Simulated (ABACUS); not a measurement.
# BaZn2As2 (I4/mmm) in ABACUS: a series of runs, part 3 of 3

ABACUS 3.10.1. Earlier steps stand in the parts before.

**4. Equation of state, PBEsol, 21.60 Å³/atom (volume scaled by 0.94)**

File run_abacus.py:

```python
"""ABACUS run from a structure file: ASE reads it, the script writes STRU, KPT and INPUT."""
import re
import subprocess
import spglib
from ase import Atoms
from ase.io import read
from ase.units import Bohr

atoms = read("BaZn2As2.cif")
cell, frac, numbers = spglib.standardize_cell((atoms.cell[:], atoms.get_scaled_positions(), atoms.numbers), to_primitive=True, symprec=1e-4)
atoms = Atoms(numbers=numbers, cell=cell, scaled_positions=frac, pbc=True)  # the primitive cell
atoms = atoms[(-atoms.numbers).argsort(kind="stable")]  # ABACUS lists atoms element by element
pseudo = {'Ba': 'Ba_ONCV_PBE-1.2.upf', 'As': 'As_ONCV_PBE-1.2.upf', 'Zn': 'Zn_ONCV_PBE-1.2.upf'}
orbital = {}
magmoms = None
kmesh = [7, 7, 7]
params = {
    'suffix': 'BaZn2As2',
    'calculation': 'scf',
    'basis_type': 'pw',
    'pseudo_dir': './',
    'symmetry': 1,
    'dft_functional': 'pbesol',
    'ecutwfc': 84,
    'pseudo_rcut': 7,
    'nspin': 1,
    'nbands': 36,
    'ks_solver': 'dav',
    'smearing_method': 'fd',
    'smearing_sigma': 0.00367493,
    'scf_thr': 1e-08,
    'scf_nmax': 100,
    'mixing_type': 'broyden',
    'mixing_beta': 0.7,
    'cal_force': 1,
    'cal_stress': 1,
    'kpar': 4,
}

symbols = atoms.get_chemical_symbols()
elements = list(dict.fromkeys(symbols))
lines = ["ATOMIC_SPECIES"] + [f"{e} {atoms.get_masses()[symbols.index(e)]:.4f} {pseudo[e]}" for e in elements]
if orbital:
    lines += ["", "NUMERICAL_ORBITAL"] + [orbital[e] for e in elements]
lines += ["", "LATTICE_CONSTANT", f"{1 / Bohr:.10f}", "", "LATTICE_VECTORS"]
lines += [" ".join(f"{x:.10f}" for x in v) for v in atoms.cell]
lines += ["", "ATOMIC_POSITIONS", "Direct"]
for e in elements:
    lines += ["", e, "0.0", str(symbols.count(e))]
    for i, p in enumerate(atoms.get_scaled_positions(wrap=False)):
        if symbols[i] == e:
            mag = "" if magmoms is None else " mag " + " ".join(str(x) for x in (magmoms[i] if isinstance(magmoms[i], list) else [magmoms[i]]))
            lines.append(" ".join(f"{x:.10f}" for x in p) + " 1 1 1" + mag)
open("STRU", "w").write("\n".join(lines) + "\n")
open("KPT", "w").write("K_POINTS\n0\nGamma\n%d %d %d 0 0 0\n" % tuple(kmesh))
open("INPUT", "w").write("INPUT_PARAMETERS\n" + "".join(f"{k:<20s}{v}\n" for k, v in params.items()))

done = subprocess.run(['mpirun', '-np', '4', 'abacus'])
if done.returncode:
    raise SystemExit(done.returncode)
log = open("OUT.BaZn2As2/running_scf.log").read()
print("final energy (eV):", re.findall(r"FINAL_ETOT_IS (\S+)", log))
```

File BaZn2As2.cif:

```cif
data_BaZn2As2
_cell_length_a 4.02372020
_cell_length_b 4.02372020
_cell_length_c 13.34386974
_cell_angle_alpha 90.00000000
_cell_angle_beta 90.00000000
_cell_angle_gamma 90.00000000
_space_group_name_H-M_alt 'I4/mmm'
_space_group_name_Hall '-I 4 2'
_space_group_IT_number 139
loop_
_space_group_symop_operation_xyz
'x,y,z'
'-x,-y,-z'
'-y,x,z'
'y,-x,-z'
'-x,-y,z'
'x,y,-z'
'y,-x,z'
'-y,x,-z'
'x,-y,-z'
'-x,y,z'
'-y,-x,-z'
'y,x,z'
'-x,y,-z'
'x,-y,z'
'y,x,-z'
'-y,-x,z'
'x+1/2,y+1/2,z+1/2'
'-x+1/2,-y+1/2,-z+1/2'
'-y+1/2,x+1/2,z+1/2'
'y+1/2,-x+1/2,-z+1/2'
'-x+1/2,-y+1/2,z+1/2'
'x+1/2,y+1/2,-z+1/2'
'y+1/2,-x+1/2,z+1/2'
'-y+1/2,x+1/2,-z+1/2'
'x+1/2,-y+1/2,-z+1/2'
'-x+1/2,y+1/2,z+1/2'
'-y+1/2,-x+1/2,-z+1/2'
'y+1/2,x+1/2,z+1/2'
'-x+1/2,y+1/2,-z+1/2'
'x+1/2,-y+1/2,z+1/2'
'y+1/2,x+1/2,-z+1/2'
'-y+1/2,-x+1/2,z+1/2'
loop_
_atom_site_label
_atom_site_type_symbol
_atom_site_symmetry_multiplicity
_atom_site_Wyckoff_symbol
_atom_site_fract_x
_atom_site_fract_y
_atom_site_fract_z
_atom_site_occupancy
Ba1 Ba 2 a 0.0000000000 0.0000000000 0.0000000000 1
As1 As 4 e 0.0000000000 0.0000000000 0.3613891200 1
Zn1 Zn 4 d 0.5000000000 0.0000000000 0.2500000000 1
```

Potentials or basis: SG15 ONCV 1.2 PBE, plane waves.

Started as:

```console
OMP_NUM_THREADS=1 python run_abacus.py > log
```

running log:

```text
ABACUS v3.10.1

               Atomic-orbital Based Ab-initio Computation at UStc

 ------------------------------------------------------------------------------------

 READING GENERAL INFORMATION
                           global_out_dir = OUT.BaZn2As2/
                           global_in_card = INPUT
                               pseudo_dir = ./
                              orbital_dir =
                                    DSIZE = 4
                                    GSIZE = 1

 READING UNITCELL INFORMATION
                                    ntype = 3
                  lattice constant (Bohr) = 1.88973
              lattice constant (Angstrom) = 1

 READING ATOM TYPE 1
                               atom label = Ba
                      L=0, number of zeta = 1
                      L=1, number of zeta = 1
                      L=2, number of zeta = 1
             number of atom for this type = 1

 READING ATOM TYPE 2
                               atom label = As
                      L=0, number of zeta = 1
                      L=1, number of zeta = 1
                      L=2, number of zeta = 1
             number of atom for this type = 2

 READING ATOM TYPE 3
                               atom label = Zn
                      L=0, number of zeta = 1
                      L=1, number of zeta = 1
                      L=2, number of zeta = 1
             number of atom for this type = 2

                        TOTAL ATOM NUMBER = 5
DIRECT COORDINATES
    atom                   x                   y                   z     mag                  vx                  vy                  vz
taud_Ba1            0.0000000000        0.0000000000        0.0000000000  0.0000        0.0000000000        0.0000000000        0.0000000000
taud_As1            0.3613891200        0.3613891200        0.0000000000  0.0000        0.0000000000        0.0000000000        0.0000000000
taud_As2            0.6386108800        0.6386108800        0.0000000000  0.0000        0.0000000000        0.0000000000        0.0000000000
taud_Zn1            0.2500000000        0.7500000000        0.5000000000  0.0000        0.0000000000        0.0000000000        0.0000000000
taud_Zn2            0.7500000000        0.2500000000        0.5000000000  0.0000        0.0000000000        0.0000000000        0.0000000000

                          Volume (Bohr^3) = 728.96
                             Volume (A^3) = 108.021

[... 264 lines left out ...]
                          Error Threshold = 0.000807631730152
----------------------------------------------------------
     Energy           Rydberg                 eV
----------------------------------------------------------
 E_KohnSham     -876.6487924189      -11927.4187217157
 E_Harris       -885.8072769733      -12052.0262967014
 E_Fermi        0.7798005236         10.6097304243
----------------------------------------------------------
[... 75 lines left out ...]
 Density error is 5.06512542834e-10
                          Error Threshold = 2.78939181096e-11
----------------------------------------------------------
     Energy           Rydberg                 eV
----------------------------------------------------------
 E_KohnSham     -876.7889357803      -11929.3254699688
 E_KS(sigma->0) -876.7888003549      -11929.3236274106
 E_Harris       -876.7887111000      -11929.3224130355
 E_band         -86.8462150809       -1181.6033748339
 E_one_elec     -837.6089653135      -11396.2546241475
 E_Hartree      431.5818097717       5871.9717660474
 E_xc           -85.8090478937       -1167.4919913087
 E_Ewald        -384.9524614940      -5237.5469354436
 E_entropy(-TS) -0.0002708510        -0.0036851164
 E_descf        0.0000000000         0.0000000000
 E_exx          0.0000000000         0.0000000000
 E_Fermi        0.7979552696         10.8567384156
----------------------------------------------------------

 charge density convergence is achieved
 final etot is -11929.32547 eV
 EFERMI = 10.856738416 eV

 STATE ENERGY(eV) AND OCCUPATIONS    NSPIN == 1
 1/10 kpoint (Cartesian) = 0.0000 0.0000 0.0000 (9421 pws)
       1       -115.627     0.00583090
       2       -115.626     0.00583090
       3       -69.6280     0.00583090
       4       -69.6280     0.00583090
       5       -69.6203     0.00583090
       6       -69.6203     0.00583090
[... 218 lines left out ...]
      35        14.6278    1.64007e-34
      36        15.0348    4.78499e-38

[... levels at 4 further k points ...]

------------------------------------------------------------------------------------------
 TOTAL-FORCE (eV/Angstrom)
------------------------------------------------------------------------------------------
                       Ba1         0.0000000000         0.0000000000         0.0000000000
                       As1         0.0000000000         0.0000000000         0.6614693059
                       As2         0.0000000000         0.0000000000        -0.6614693059
                       Zn1         0.0000000000         0.0000000000         0.0000000000
                       Zn2         0.0000000000         0.0000000000         0.0000000000
------------------------------------------------------------------------------------------

----------------------------------------------------------------
 TOTAL-STRESS (KBAR)
----------------------------------------------------------------
        32.9218040660        -0.0000000000        -0.0000000000
        -0.0000000000        32.9218040660         0.0000000000
         0.0000000000         0.0000000000        26.8115625300
----------------------------------------------------------------
 TOTAL-PRESSURE: 30.885057 KBAR

 --------------------------------------------
 !FINAL_ETOT_IS -11929.3254699688259279 eV
 --------------------------------------------
```

STRU:

```text
ATOMIC_SPECIES
Ba 137.3270 Ba_ONCV_PBE-1.2.upf
As 74.9216 As_ONCV_PBE-1.2.upf
Zn 65.3800 Zn_ONCV_PBE-1.2.upf

LATTICE_CONSTANT
1.8897261258

LATTICE_VECTORS
-2.0118601000 2.0118601000 6.6719348700
2.0118601000 -2.0118601000 6.6719348700
2.0118601000 2.0118601000 -6.6719348700

ATOMIC_POSITIONS
Direct

Ba
0.0
1
0.0000000000 -0.0000000000 0.0000000000 1 1 1

As
0.0
2
0.3613891200 0.3613891200 -0.0000000000 1 1 1
0.6386108800 0.6386108800 0.0000000000 1 1 1

Zn
0.0
2
0.2500000000 0.7500000000 0.5000000000 1 1 1
0.7500000000 0.2500000000 0.5000000000 1 1 1
```

It took 6.7 min on 4 MPI ranks of AMD EPYC 9R45 (Zen 5), shared host; peak memory 1.2 GiB.

What came out:

- Free energy: -11929.3255 eV
- Pressure: 3.1 GPa
- Largest force: 0.661 eV/Å
- Band gap on the k mesh: none (metal or under the smearing width)

Caveat: the potentials were made for another functional, which shifts forces and pressure.

**5. Equation of state, PBEsol, 22.52 Å³/atom (volume scaled by 0.98)**

run_abacus.py is that of step 4.

BaZn2As2.cif, as its differences from that of step 4:

```diff
@@ -1,5 +1,5 @@
 data_BaZn2As2
-_cell_length_a 4.02372020
-_cell_length_b 4.02372020
-_cell_length_c 13.34386974
+_cell_length_a 4.08000330
+_cell_length_b 4.08000330
+_cell_length_c 13.53052146
 _cell_angle_alpha 90.00000000
```

Started as:

```console
OMP_NUM_THREADS=1 python run_abacus.py > log
```

Wall time 2.4 min (4 MPI ranks of AMD EPYC 9R45 (Zen 5), shared host); peak memory 1.2 GiB.

Results (log left out):

- Free energy: -11929.3717 eV
- Pressure: 0.2 GPa
- Largest force: 0.396 eV/Å
- Band gap on the k mesh: none (metal or under the smearing width)

Caveat: the potentials were made for another functional, which shifts forces and pressure.

**6. Equation of state, PBEsol, 23.44 Å³/atom (volume scaled by 1.02)**

run_abacus.py is that of step 5.

BaZn2As2.cif, as its differences from that of step 5:

```diff
@@ -1,5 +1,5 @@
 data_BaZn2As2
-_cell_length_a 4.08000330
-_cell_length_b 4.08000330
-_cell_length_c 13.53052146
+_cell_length_a 4.13477498
+_cell_length_b 4.13477498
+_cell_length_c 13.71216088
 _cell_angle_alpha 90.00000000
```

Potentials or basis: SG15 ONCV 1.2 PBE, plane waves.

Started as:

```console
OMP_NUM_THREADS=1 python run_abacus.py > log
```

Wall time 3.8 min (4 MPI ranks of AMD EPYC 9R45 (Zen 5), shared host); peak memory 1.4 GiB.

The run converged. Its results:

```
Free energy            : -11929.3438 eV
Pressure               : -2.1 GPa
Largest force          : 0.170 eV/Å
Band gap on the k mesh : none (metal or under the smearing width)
```

Caveat: the potentials were made for another functional, which shifts forces and pressure.

**7. Equation of state, PBEsol, 24.36 Å³/atom (volume scaled by 1.06)**

run_abacus.py is that of step 6.

BaZn2As2.cif, as its differences from that of step 6:

```diff
@@ -1,5 +1,5 @@
 data_BaZn2As2
-_cell_length_a 4.13477498
-_cell_length_b 4.13477498
-_cell_length_c 13.71216088
+_cell_length_a 4.18813280
+_cell_length_b 4.18813280
+_cell_length_c 13.88911150
 _cell_angle_alpha 90.00000000
```

Started as:

```console
OMP_NUM_THREADS=1 python run_abacus.py > log
```

Run time: 4.7 min. Hardware: 4 MPI ranks of AMD EPYC 9R45 (Zen 5), shared host; peak memory 1.4 GiB.

Results (log left out):

| Quantity | Value |
| --- | --- |
| Free energy | -11929.2566 eV |
| Pressure | -3.9 GPa |
| Largest force | 0.022 eV/Å |
| Band gap on the k mesh | none (metal or under the smearing width) |

Caveat: the potentials were made for another functional, which shifts forces and pressure.

**8. Equation of state, PBEsol**

This step only gathers the single runs of the series.

Results:

- Equilibrium volume: 22.60 Å³/atom
- Bulk modulus at fixed shape and positions: 62 GPa
- Pressure derivative of the bulk modulus: 4.5 (rough: it moves with the points fitted)

Energy against volume, from the lowest point:
| volume (Å³/atom) | energy (meV/atom) |
| --- | --- |
| 21.604 | 9.24 |
| 22.523 | 0.00 |
| 23.443 | 5.57 |
| 24.362 | 23.01 |

Caveat: the cell was scaled at fixed shape and fractional positions, which overstates the stiffness of a crystal with free parameters, most of all of layers and chains; the potentials were made for another functional, which shifts forces and pressure.
